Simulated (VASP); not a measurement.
Crystal: TiO.

```
CELL_PARAMETERS angstrom
3.03100 0.00000 0.00000
-1.51550 2.62492 0.00000
0.00000 0.00000 3.23770
ATOMIC_POSITIONS crystal
Ti 0.66667 0.33333 0.00000
O 0.00000 0.00000 0.50000
```

Base run:

- Program: VASP 6.6.1
- Functional: rSCAN
- Potentials or basis: VASP PAW PBE potentials, release 64 (Ti_sv, O)
- Cutoff: 520 eV
- k mesh: 10 × 10 × 8
- Occupations: fermi-dirac, width 0.05 eV
- Spin: no spin polarisation

Its results: pressure -39.8 GPa.

Question: The run is repeated on the same cell with these changes: functional from rSCAN to TPSS; further incar settings from ALGO = Normal; EDIFF = 1e-06 to ALGO = Normal; EDIFF = 1e-07; NBANDS = 16. What comes out?

Answer: Pressure -38.4 GPa.

Caveats: the pressure on the cell as given is tens of GPa; the PAW data sets were made with another functional, which shifts forces and pressure a little.

Wall-clock times with 2 atoms in the input: rSCAN band structure, 50 s; TPSS band structure, 92 s. They ran on one MPI rank of Intel Xeon 6975P-C (Granite Rapids). Each time covers all that its run computed. The hosts were shared with other jobs.
